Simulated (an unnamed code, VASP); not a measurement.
# One calculation of SiO2, two programs

```
Si O
1.0
    -2.38858    2.41461    3.76976
     2.37049   -2.34789    3.71597
     2.42111    2.38041   -3.72745
Si O
2 4
Direct
  0.96925 0.99777 0.99925
  0.72661 0.28977 0.53905
  0.95001 0.63833 0.84845
  0.36643 0.23309 0.36250
  0.73752 0.12181 0.13937
  0.88227 0.01968 0.64493
```

Change from the starting cell: kmesh displaced: [1, 1, 1] Gamma-centred.

Alike in both runs: task single point; functional LDA; k mesh 1 × 1 × 1; occupations gaussian, width 0.02 eV; no spin polarisation.

|  | VASP | unnamed code |
| --- | --- | --- |
| version | VASP 6.6.1 | unnamed code |
| potentials or method | VASP PAW LDA potentials, release 64 (Si, O) | scalar-relativistic, plane waves, PAW |
| plane-wave cutoff (eV) | 520 | 420 |
| valence electrons in the cell | 32 | 32 |

The unnamed code gave:

```
gap on the k mesh at the Fermi level (eV)       : 5.30
least direct gap on the mesh (eV)               : 5.30
pressure (GPa)                                  : 6.1
largest component of the traceless stress (GPa) : 13.31
rms of the force components (eV/Å)              : 2.836
```

Problem. Estimate VASP's values.

Solution. gap on the k mesh at the Fermi level (eV): 5.30; least direct gap on the mesh (eV): 5.30; pressure (GPa): 6.5; largest component of the traceless stress (GPa): 13.28; rms of the force components (eV/Å): 2.848.

Atom by atom the forces differ by 0.035 eV/Å (rms over components).

Caveats: the k mesh is coarse (spacing up to 1.84 Å⁻¹), so the values aren't converged; an odd mesh through Γ misses points on the zone boundary, where band edges often lie; forces of over 1 eV/Å show positions far from the minimum, so gaps and moduli don't describe the material at rest.

Run times:

|  | VASP | unnamed code |
| --- | --- | --- |
| wall time | not given | 0.49 s |
| run on | 1 core | 1 thread |
| processor | Intel Xeon Platinum 8488C (Sapphire Rapids) | virtual AMD Turin (Zen 5) |
| launch command | `mpirun -np 1 vasp_gam > vasp.out` | `dft run input.yaml --threads 1 --pin off --max-ram 2560MiB --backend cpu --events-out ev --progress --plain --runs-dir out` |

Each run was timed once on a shared host, so it is rough. A run may also have computed things that aren't shown. The unnamed code was a development build. These times show the scale of the cost.
